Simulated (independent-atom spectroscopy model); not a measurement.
Simulated microprobe data: single-scattering Monte Carlo (8000 tracks, Dirac elastic cross sections, Joy-Luo stopping), k-ratios against notional pure-element standards, absorption on the way out, no fluorescence or Coster-Kronig feeding. H to Be give no line.

Question: At 20 keV and take-off angle 40° a compound of density 3.161 g/cm³ gives the k-ratios Na Kα 0.155, Al Kα 0.0751, Ge Lα 0.436. It holds only these elements. What is its simplest formula?

Answer: The composition follows by iterating the matrix correction: NaAlGe, with mass fractions Na 18.8 %, Al 22.0 %, Ge 59.2 %. The matrix corrections, mass fraction over k-ratio, are Na 1.21, Al 2.93, Ge 1.36; the escaping fractions of the generated X-rays are Na 0.56, Al 0.26, Ge 0.46.

Run: 0.89 s of CPU time on 1 thread of Intel(R) Xeon(R) Processor @ 2.60GHz (shared host), peak memory 0.87 GiB. The time includes the standards where they had not yet been cached.
